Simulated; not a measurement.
# CuF2 (P2_1/c)

Computed with an electronic-structure code (plane waves, PAW): LDA+U, U_eff = 6.0 eV (Dudarev form) on Cu d, fully localised double counting, collinear spin, scalar-relativistic, 420 eV, PAW set soft_2 (made for PBE), 7×4×4 mesh, Gaussian smearing of 0.05 eV.

```
Cu F
1.0
     3.30900    0.00000    0.00000
     0.00000    4.56900    0.00000
    -2.77045    0.00000    4.59082
Cu F
2 4
Direct
  0.00000 0.00000 0.00000
  0.00000 0.50000 0.50000
  0.25580 0.29680 0.29510
  0.74420 0.79680 0.20490
  0.74420 0.70320 0.70490
  0.25580 0.20320 0.79510
```

The structure is that of a cell as deposited in COD, unrelaxed.

Cell and atoms stay fixed. Atoms count from 1 in the text and from 0 in parts of the program's output.

Two runs on this cell converged from different starts. The ends of their outputs, energies left out (λ are the eigenvalues of a shell's occupation matrix):

Run A:

```
Magnetization: 0.0000 μB (33.0000 up, 33.0000 down)
Absolute magnetization: 1.8119 μB (∫|ρ↑−ρ↓|, with the PAW one-centre terms)
Per-site moments (μB) at R_I (Å): [(0.74913, 0.79079), (-0.74912, 0.79079), (0.00238, 0.79079), (-0.00239, 0.79079), (0.00238, 0.79079), (-0.00239, 0.79079)]
--- Magnetisation constraints (ε_frz = 1.0e-4 eV) ---
  site  kind      target   achieved (μB)  |Δ|max (μB)  g (eV/μB)  λ_eff  esc  ok  flags
  0     per_site  +0.7700  +0.7491        2.09e-2       0.00e0    0.000  0    —   released
  1     per_site  -0.3100  -0.7491        4.39e-1       0.00e0    0.000  0    —   released
Fermi energy:    5.233384 eV
--- Forces (eV/Å), atoms counted from 1 ---
  atom   1  Cu     0.00000000     0.00000000     0.00000000
  atom   2  Cu     0.00000000     0.00000000     0.00000000
  atom   3  F     -0.13879886    -0.00187461    -0.00632189
  atom   4  F      0.13861166    -0.00182459     0.00627597
  atom   5  F      0.13879886     0.00187461     0.00632189
  atom   6  F     -0.13861166     0.00182459    -0.00627597
--- Stress (GPa, compression-positive) ---
       -7.021383       0.001730       1.481611
        0.001731      -7.264635      -0.002805
        1.481635      -0.002827      -7.313613
  P = ⅓ Tr σ = -7.1999 GPa (-71.999 kbar)
--- Löwdin populations: 6 sites ---
  site symbol       q [e]    m [muB]
     0     Cu     17.6608     0.7235
     1     Cu     17.6608    -0.7234
     2      F      7.5992     0.0027
     3      F      7.5993    -0.0027
     4      F      7.5992     0.0027
     5      F      7.5993    -0.0027
--- Occupation matrices: 2 shells (run DFT+U table (all-electron-ortho-atomic); ε = 9.90e-3) ---
  Cu0 d_3D up     Tr n = 4.9712  λ = 0.990 0.991 0.996 0.997 0.997
  Cu0 d_3D dn     Tr n = 4.2391  λ = 0.255 0.992 0.997 0.998 0.998
  Cu1 d_3D up     Tr n = 4.2391  λ = 0.255 0.992 0.997 0.998 0.998
  Cu1 d_3D dn     Tr n = 4.9712  λ = 0.990 0.991 0.996 0.997 0.997
```

Run B:

```
Magnetization: 2.0000 μB (34.0000 up, 32.0000 down)
Absolute magnetization: 2.0487 μB (∫|ρ↑−ρ↓|, with the PAW one-centre terms)
Per-site moments (μB) at R_I (Å): [(0.77275, 0.79079), (0.77275, 0.79079), (0.10077, 0.79079), (0.10077, 0.79079), (0.10077, 0.79079), (0.10077, 0.79079)]
Fermi energy:    5.170561 eV
--- Forces (eV/Å), atoms counted from 1 ---
  atom   1  Cu     0.00000000     0.00000000     0.00000000
  atom   2  Cu     0.00000000     0.00000000     0.00000000
  atom   3  F     -0.06898670     0.01801629     0.01552994
  atom   4  F      0.06898670     0.01801629    -0.01552994
  atom   5  F      0.06898670    -0.01801629    -0.01552994
  atom   6  F     -0.06898670    -0.01801629     0.01552994
--- Stress (GPa, compression-positive) ---
       -6.677251       0.000000       1.442442
        0.000000      -6.969047       0.000000
        1.442458       0.000000      -7.104612
  P = ⅓ Tr σ = -6.9170 GPa (-69.170 kbar)
--- Löwdin populations: 6 sites ---
  site symbol       q [e]    m [muB]
     0     Cu     17.6542     0.7433
     1     Cu     17.6542     0.7433
     2      F      7.6020     0.1238
     3      F      7.6020     0.1238
     4      F      7.6020     0.1238
     5      F      7.6020     0.1238
--- Occupation matrices: 2 shells (run DFT+U table (all-electron-ortho-atomic); ε = 4.79e-3) ---
  Cu0 d_3D up     Tr n = 4.9766  λ = 0.992 0.993 0.996 0.997 0.998
  Cu0 d_3D dn     Tr n = 4.2262  λ = 0.246 0.990 0.996 0.997 0.997
  Cu1 d_3D up     Tr n = 4.9766  λ = 0.992 0.993 0.996 0.997 0.998
  Cu1 d_3D dn     Tr n = 4.2262  λ = 0.246 0.990 0.996 0.997 0.997
```

**Question.** Which run lies higher in energy, by how much, and why?

**Answer.** Run B, by 8.6 meV/atom. Run B has a gap of 1.80 eV and a whole-number cell moment of 2 μB, as a collinear insulator must have; run A has a gap of 2.30 eV. Run B kept 4 symmetry operations, run A 2. They differ in magnetic order (signs of the magnetic ions' moments, up to an overall flip, +− in run A, ++ in run B). With J = 0 the Hubbard energy is (U/2) Σ λ(1 − λ), a penalty on fractional natural occupations. The sums Σ λ(1 − λ) over the cell's shells are 0.47 for run A and 0.46 for run B, which at U/2 = 3.00 eV give 1.40 and 1.37 eV per cell. The two differ by 0.03 eV, within U times the program's tolerance on the occupations (0.01), so the energy difference isn't parted into terms.

In the lower state the fixed cell carries a pressure of -7.2 GPa (the cell is larger than this level of theory would relax to) and forces up to 0.14 eV/Å; relaxing would change energies and could change the order of close states.

Run B started from: ferromagnetic start, free, symmetry kept, no search, moments Cu1 1.00; Cu2 1.00 μB. Run A started from: ferrimagnetic site moments held at Cu1 0.77; Cu2 -0.31 μB at first, then free, moments Cu1 0.77; Cu2 -0.31 μB. At this level the cell was started in 17 ways. Run A holds the lowest state found for this cell, which doesn't make it the ground state. U wasn't fitted or computed for this material, so the results show what this U gives and needn't match the real solid. A gap on the mesh alone may shrink between mesh points.

Timing: 17 timed runs behind this (inputs of 6 atoms) took 3.4 to 68 s of wall time each (median 13 s), on 4 threads of Arm Neoverse V1. Launch command: `dft run input.yaml --threads 4 --pin off --max-ram 6144MiB --backend cpu --events-out ev --progress --plain --runs-dir out`. The hosts were shared, so the times are rough. The program was a development build.
